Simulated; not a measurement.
Method: DFT PBE, scalar-relativistic, plane waves, PAW. Settings: cutoff 420 eV, Γ-centred meshes spaced at most about 0.3 Å⁻¹, and about 0.25 Å⁻¹ or finer for metals (2π included), Gaussian smearing. No spin polarisation in the final relaxations.

All energies are static (0 K, no zero-point motion).

Two relaxed structures of InGaAs2:

A.

Space group R3m:H (No. 160). a = 4.221 Å, b = 4.221 Å, c = 20.741 Å, α = 90.00°, β = 90.00°, γ = 120.00°
| atom | site | symmetry | x | y | z |
| --- | --- | --- | --- | --- | --- |
| In | 3a | 3m | 0.3333 | 0.6667 | 0.0422 |
| Ga | 3a | 3m | 0.6667 | 0.3333 | 0.2085 |
| As | 3a | 3m | 0.6667 | 0.3333 | 0.3282 |
| As | 3a | 3m | 0.3333 | 0.6667 | 0.1712 |

B.

Space group P4/mmm (No. 123). a = 5.382 Å, b = 5.382 Å, c = 2.990 Å, α = 90.00°, β = 90.00°, γ = 90.00°
```csv
atom,site,symmetry,x,y,z
In,1d,4/mmm,0.5000,0.5000,0.5000
Ga,1a,4/mmm,0.0000,0.0000,0.0000
As,2f,mmm.,0.0000,0.5000,0.0000
```

Question: Which is lower in energy, and by how much?

Answer: A is lower, by 0.40 eV/atom. A has In and Ga ordered on zinc blende sites, space group R3m (No. 160), 26.7 Å³/atom and no gap on its mesh; B has space group P4/mmm (No. 123), 21.7 Å³/atom and no gap. Counting As atoms around Ga and In (those within 1.25 times the shortest such distance or 1.15 times the sum of covalent radii, 1.27 where that leaves under three), A has In 4, Ga 4 and B has In 8, Ga 4. The lower one is the more open, so pressure narrows the difference. Origin: A is a Materials Project cell, relaxed; B was invented. A third cell relaxed alike, in P-4m2 (a Materials Project cell), lies 9 meV/atom below the lower of the two.

The zero gap of R3m may come from the functional, which often closes small gaps. Cells relaxed within their symmetry can be saddle points.

Run times: 3 of the runs behind this (PBE cell relaxation; inputs of 4 atoms) needed 4.1 to 6.7 min of wall time each, on one thread of Intel Xeon Platinum 8259CL (Skylake/Cascade Lake). Launch command: `dft run input.yaml --threads 1 --pin off --max-ram 2560MiB --backend cpu --events-out ev --progress --plain --runs-dir out`. The hosts were shared, and the program was a development build.
